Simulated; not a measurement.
# Calculated 17O NMR of the central transition for Zn₄Si₂H₂O₉

Cell: a Materials Project structure (computed, not necessarily an observed phase).

```cif
data_Zn4Si2H2O9
_symmetry_space_group_name_H-M 'Cm'
_symmetry_Int_Tables_number 8
_cell_length_a 9.7353
_cell_length_b 11.0101
_cell_length_c 5.2001
_cell_angle_alpha 90.000
_cell_angle_beta 122.030
_cell_angle_gamma 90.000
loop_
_atom_site_label
_atom_site_type_symbol
_atom_site_symmetry_multiplicity
_atom_site_Wyckoff_symbol
_atom_site_fract_x
_atom_site_fract_y
_atom_site_fract_z
Zn1 Zn 4 b 0.2118 0.1566 0.2113
Zn2 Zn 4 b 0.7933 0.8392 0.8000
Si Si 4 b 0.5014 0.6432 0.4945
H7 H 2 a 0.4339 0.0000 0.4062
H8 H 2 a 0.6723 0.0000 0.4195
O9 O 4 b 0.5024 0.6602 0.8082
O11 O 4 b 0.6626 0.7049 0.5244
O12 O 4 b 0.3345 0.2993 0.2051
O15 O 2 a 0.3158 0.0000 0.2678
O16 O 2 a 0.6871 0.0000 0.6210
O17 O 2 a 0.9996 0.0000 0.4038
```

One atom of each set is listed; the run and its k-mesh use a cell of 17 atoms with edges of 7.35, 7.35, 5.20 Å.

Level of theory: DFT, PBE, plane waves and PAW, scalar-relativistic, 420 eV cutoff, Γ-centred 3×3×5 k-points, Fermi–Dirac smearing 0.02 eV.

17O has I = 5/2 and Q = -25.58 mb (Pyykkö 2018); at 9.4 T its Larmor frequency is ν₀ = 54.3 MHz. Only the quadrupole interaction is simulated: positions count from each site's isotropic chemical shift, and shift anisotropy, dipolar and J coupling are left out.

(1) Give C_Q, η, the quadrupolar product P_Q = |C_Q|(1 + η²/3)^½, the second-order isotropic shift and the breadth of the pattern (static powder) for each O site.

Results:

(1) 

```csv
site,first shell,C_Q (MHz),η,P_Q (MHz),δ_QIS (ppm),breadth (kHz)
O9,"1 Si at 1.64 Å, 2 Zn at 2.00–2.01 Å",4.60,0.38,4.70,-45.1,16.3
O11,"1 Si at 1.64 Å, 2 Zn at 1.98–2.00 Å",4.83,0.29,4.90,-48.9,16.9
O12,"1 Si at 1.65 Å, 2 Zn at 1.97–1.98 Å",4.67,0.31,4.74,-45.8,16.0
O15,"1 H at 0.98 Å, 2 Zn at 1.94 Å",7.55,0.76,8.25,-139,55.6
O16,"1 H at 0.98 Å, 2 Zn at 2.01 Å; also 1 H at 2.10 Å",-6.80,0.79,7.47,-114,45.8
O17,"2 Si at 1.64 Å, angle 147°; also 4 Zn at 3.22–3.23 Å",-5.62,0.33,5.72,-66.7,23.5
```

δ_QIS = −(ν_Q²/30ν₀²)[I(I+1) − 3/4](1 + η²/3) × 10⁶ ppm with ν_Q = 3|C_Q|/[2I(2I−1)]; it falls as 1/B₀² in ppm, and the breadth as 1/B₀ in kHz.

At O9, O11 and O12 V_zz stands upright on the plane through its three neighbours (within 2°) in each case. At O17 V_zz runs parallel to the line that joins its two neighbours (within 1°).

The largest force is 0.3 eV/Å, so the atoms aren't at the calculated equilibrium and relaxing them would move these values.

Time and hardware: the run behind this (17 atoms in its input) took 21 s on one thread of Intel Xeon 6975P-C (Granite Rapids). Launch command: `dft run input.yaml --threads 1 --pin off --max-ram 2560MiB --backend cpu --events-out ev --progress --plain --runs-dir out`. The host was shared, so the time is rough. The program was a development build.
